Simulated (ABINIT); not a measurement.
Input of an ABINIT 10.8.3 (patched build) run:

File run.abi:

```
# Datasets: one volume each
ndtset 7
getwfk -1
scalecart1 3*0.9795861087
scalecart2 3*0.9864848297
scalecart3 3*0.9932883884
scalecart4 3*1.0000000000
scalecart5 3*1.0066227096
scalecart6 3*1.0131594038
scalecart7 3*1.0196128224

# Pseudopotentials
pp_dirpath "./"
pseudos "Bi.GGA_PBE-JTH.xml, La.GGA_PBE-JTH.xml"

# Structure
acell 3*1.0
rprim
     0.0000000000     6.2030260041     6.2030260041
     6.2030260041     0.0000000000     6.2030260041
     6.2030260041     6.2030260041     0.0000000000
ntypat 2
znucl 83 57
natom 2
typat 1 2
xred
     0.5000000000     0.5000000000     0.5000000000
     0.0000000000     0.0000000000     0.0000000000

# Plane-wave basis
ecut 22.0
pawecutdg 44.0

# k points
kptopt 1
ngkpt 7 7 7
nshiftk 1
shiftk 0.0 0.0 0.0

# Exchange and correlation
ixc 11

# Bands and occupations
nband 20
occopt 3
tsmear 0.05 eV

# SCF cycle
nstep 100
tolvrs 1.0e-9

# Output
iomode 3
prtwf 1
prtden 0
prteig 0
prtebands 0
```

Potentials or basis: JTH PAW PBE v2.0.

Run with:

```sh
$ abinit run.abi > log 2>&1
```

(1) Estimate the equilibrium volume.

(2) Estimate the bulk modulus.

Results:

(1) 36.99 Å³/atom.

(2) 47 GPa.

Caveat: pressures at fixed basis lie under the slope of the energies.

**Measured values to compare with.**

From “Tuning the electronic and the crystalline structure of LaBi by pressure”, 2016, arxiv:1607.03560, for a powder of LaBi: bulk modulus 52 ± 1 GPa.

Against the measured bulk modulus of LaBi, 52 GPa (powder; “Tuning the electronic and the crystalline structure of LaBi by pressure”, 2016, arxiv:1607.03560), the calculated 47 GPa is off by -8.9 %. The fit is for a static lattice scaled at fixed shape and fixed fractional positions.

Timing: the PBE equation of state behind this (2 atoms in its input) took 4.6 min (wall time) on one thread of Arm Neoverse V1. The host was shared with other jobs, which can slow a run.
